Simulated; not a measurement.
What moves the pressure of YRh?

```yaml
crystal:
  lattice:
    - [3.40700, 0.00000, 0.00000]
    - [0.00000, 3.40700, 0.00000]
    - [0.00000, 0.00000, 3.40700]
  atoms:
    - { symbol: Y, position: [0.50000, 0.50000, 0.50000] }
    - { symbol: Rh, position: [0.00000, 0.00000, 0.00000] }
```

Atom numbers follow the list: Y1, Rh2.

The cell is COD entry 2310893, as deposited and not checked against the literature; nothing was relaxed.

Method: DFT, PBE, all-electron LAPW, scalar-relativistic.

Sampling and basis: a Γ-centred 11×11×11 k mesh, Fermi–Dirac smearing of 0.05 eV, basis error target 1 meV/atom, no spin polarisation.

In this reference run the pressure is 2.7 GPa (positive in compression). Each change below is made alone, on the same k mesh, with fractional coordinates held unless an atom is moved; x, y and z are the Cartesian axes.

(1) Order the changes by the shift of the pressure, most negative first.
A. volume scaled by 0.98
B. functional pbesol
C. functional lda
D. functional r2scan
E. volume scaled by 1.02
F. xy engineering shear strain of -4 %

## Answers

(1) C (-8.6 GPa), B (-5.1 GPa), E (-2.3 GPa), D (-1.7 GPa), F (+0.1 GPa), A (+2.5 GPa).

Time and hardware: 7 timed runs behind this (inputs of 2 atoms) took 13 to 64 s of wall time each (median 20 s), on one thread of Arm Neoverse V1 or Arm Neoverse V2. Launch command: `dft run input.yaml --threads 1 --pin off --max-ram 2048MiB --backend cpu --events-out ev --progress --plain --runs-dir out`. The hosts were shared, so the times are rough. The program was a development build.
